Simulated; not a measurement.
## What a change of settings does to a run on AgI

The cell is COD entry 9008829, as deposited and not checked against the literature; nothing was relaxed. It differs from other determinations. The listed cell was then made from it by scaling, straining or moving an atom.

First run: DFT, PBE, all-electron LAPW, scalar-relativistic.

Command: `dft run input.yaml --threads 1 --pin off --max-ram 2048MiB --backend cpu --events-out ev --progress --plain --runs-dir out` The run took 8.5 s on 1 thread of AMD EPYC 9R45 96-Core Processor (Zen 5) (shared host), peak memory 0.4 GiB.

```yaml
crystal:
  lattice:
    - [0.0, 3.36596, 3.2365]
    - [3.36596, 0.0, 3.2365]
    - [3.36596, 3.36596, 0.0]
  atoms:
    - { symbol: Ag, position: [0.0, 0.0, 0.0] }
    - { symbol: I, position: [0.75, 0.75, 0.75] }
kpoints:
  mp_grid: { grid: [7, 7, 7] }
scf:
  occupations: { method: fermi_dirac, width: 0.01 }
hamiltonian:
  xc: pbe
  pseudopotentials: { kind: all_electron, lapw: { basis_error: 0.0005 } }
output:
  forces: true
  stress: true
  eigenvalues: true
```

Result: converged; pressure -0.20 GPa; gap on the k mesh 1.31 eV (the mesh can miss the band edges); 7 SCF iterations.

No spin–orbit coupling, which matters for the heavy atoms here.

A second input differs as follows:

```diff
@@ -11,4 +11,5 @@
 scf:
   occupations: { method: fermi_dirac, width: 0.01 }
+  max_iter: 50
 hamiltonian:
   xc: pbe
@@ -18,3 +19,6 @@
   stress: true
   eigenvalues: true
+magnetization:
+  spin_polarized: true
+  initial_magnetization: 7
```

Q: Does the change harm the result?

A: Not here: the run converged; energy at zero smearing 0.0 meV/atom from the first run; pressure -0.20 GPa; moment 0.00 μB; 15 SCF iterations, so the odd setting did no harm in this case.
